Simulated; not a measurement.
Al2O3: energy above lowest point against volume scale

Results calculated with an electronic-structure code, not measured. Free energy against uniform scaling of the volume at fixed shape and fractions; periodic cell, basis, potentials, k mesh and filling as listed.

The cell before it is scaled or strained (space group R3m, No. 160):
```
CELL_PARAMETERS angstrom
1.50080 0.86650 5.76670
-1.50080 0.86650 5.76670
0.00000 -1.73300 5.76670
ATOMIC_POSITIONS crystal
Al 0.80706 0.80706 0.80706
Al 0.30674 0.30674 0.30674
O 0.97183 0.97183 0.97183
O 0.41788 0.41788 0.41788
O 0.19349 0.19349 0.19349
```

Settings of every row: functional r2SCAN; dispersion none; potentials PAW; wave cutoff 500 eV; density cutoff 2000 eV; k mesh 8x8x8; k shift 0x0x0; occupations fixed; smearing width 0 eV; spin none.

Limits: the cell comes from a prototype or a list of computed structures and needn't be the stable phase.

| row | volume scale | V (Å³/atom) | energy above lowest point (meV/atom) |
| --- | --- | --- | --- |
| 1 | 0.94 | 8.459 | 29.1 |
| 2 | 0.96 | 8.639 | ? |
| 3 | 0.98 | 8.819 | 3.5 |
| 4 | 1 | 8.999 | 0 |
| 5 | 1.02 | 9.179 | 1.8 |
| 6 | 1.04 | 9.359 | 8.6 |
| 7 | 1.06 | 9.539 | 19.8 |

Question: what energy above lowest point should row 2 give?

Worked fit of energy above lowest point. Take u = (V_r/V)^(2/3) − 1 with V_r = 9.089 Å³ an atom, which is twice the finite (Eulerian) strain; such expansions in the strain, on which the Birch-Murnaghan equation of state is built, carry the rest volume and the bulk modulus. The shown rows have u = 0.04905, 0.02031, 0.00666, -0.00655, -0.01933, -0.0317. Least squares give energy above lowest point = 0.26 − 143.4 × u + 14912 × u² meV/atom; a straight line predicts inner rows, each left out in turn, worse (root mean square 10 against 0.038 meV/atom). All shown rows lie on it to the printed digit. Its lowest point lies at u = 0.0048, or V = 9.024 Å³ an atom, and the curvature there gives the bulk modulus at fixed shape and fractions, B = (4/9)(1 + u)² E″(u)/V = 238 GPa. Letting shape and atoms relax would as a rule lower it, by much in layered, chain or molecular crystals. The withheld row has u = 0.03443, so the fit gives 0.26 − 143.4 × (0.03443) + 14912 × (0.03443)² = 13.0 meV/atom.

The calculation gave 13.1 meV/atom. The fit lies 0.1 meV/atom (0.34 % of the column's range) below it, one unit of the last digit.

Timing: 7 timed runs behind this (inputs of 5 atoms) took 9.1 to 10 s of wall time each (median 9.9 s), on one thread of Arm Neoverse V1. The hosts were shared, so the times are rough. The program was a development build.
